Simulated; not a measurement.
One relaxed cell of Ba$_{3}$SiO$_{5}$ at several levels

A database entry relaxed whole under r2SCAN at zero pressure (I4/mcm, No. 140):

```xyz
18
Lattice="-3.6494 3.6494 5.6365 3.6494 -3.6494 5.6365 3.6494 3.6494 -5.6365" Properties=species:S:1:pos:R:3 pbc="T T T"
Ba    1.3316    4.9810    0.0000
Ba    2.3178    1.3316    0.0000
Ba    2.3178   -1.3316    5.6365
Ba    1.3316    2.3178    5.6365
Ba    0.0000    0.0000    2.8182
Ba    0.0000    0.0000    8.4547
Si    0.0000    3.6494    2.8182
Si    3.6494    0.0000    2.8182
O     0.9282    4.5776    3.8025
O     2.7212    0.9282    3.8025
O    -0.9282    2.7212    3.8025
O     4.5776   -0.9282    3.8025
O     0.9282    2.7212    1.8340
O     2.7212   -0.9282    1.8340
O    -0.9282    4.5776    1.8340
O     4.5776    0.9282    1.8340
O     0.0000    0.0000    0.0000
O     0.0000    0.0000    5.6365
```

Its volume is 16.68 Å³ an atom, +0.4 % against the entry's 16.62, a cell as deposited in COD (1978).

Single points on this cell with plane-wave PAW DFT (r2SCAN 500 eV, hybrids 420 eV; fermi-dirac occupations of width 0.020 eV; no moments): r2SCAN on a 6×6×6 Γ-centred mesh; r2SCAN with spin-orbit coupling on a 4×4×4 Γ-centred mesh; HSE06 on a 2×2×2 Γ-centred mesh; PBE0 on a 2×2×2 Γ-centred mesh.

Task: What does each level give for gap and charges?

Result: The runs give:

```json
{"level": "r2SCAN", "gap (eV), or kind": "4.01", "pressure (GPa)": "0.0", "Bader charge of Ba (e)": "+1.56", "Bader charge of Si (e)": "+3.28", "Bader charge of O (e)": "-1.59"}
{"level": "r2SCAN with spin-orbit coupling", "gap (eV), or kind": "3.98", "pressure (GPa)": "0.0", "Bader charge of Ba (e)": "+1.57", "Bader charge of Si (e)": "+3.28", "Bader charge of O (e)": "-1.59"}
{"level": "HSE06", "gap (eV), or kind": "5.02", "pressure (GPa)": "-0.3", "Bader charge of Ba (e)": "+1.58", "Bader charge of Si (e)": "+3.26", "Bader charge of O (e)": "-1.60"}
{"level": "PBE0", "gap (eV), or kind": "5.76", "pressure (GPa)": "-0.4", "Bader charge of Ba (e)": "+1.59", "Bader charge of Si (e)": "+3.26", "Bader charge of O (e)": "-1.60"}
```

Under r2SCAN the gap is 4.01 eV, over mesh and band path. HSE06 moves it by +1.00 eV and PBE0 by +1.75 eV; PBE0 keeps its exact exchange at long range, which widens the gap over HSE06's by 0.74 eV on their common mesh. Spin-orbit coupling moves the r2SCAN gap by -0.03 eV.

Caveats: the relaxation kept the start's symmetry; HSE06 is read on its mesh and at the zone's corners, PBE0 on its mesh alone; hybrid pressures are good to a few tenths of a GPa; pressure is positive in compression.

Run times: 5 timed runs behind this (inputs of 18 atoms) took 34 s to 3.2 min of wall time each (median 40 s), on 6 threads of Intel Xeon 6975P-C (Granite Rapids). Launch command: `dft run input.yaml --threads 6 --pin off --max-ram 14336MiB --backend cpu --events-out ev --progress --plain --runs-dir out`. The hosts were shared, and the program was a development build.
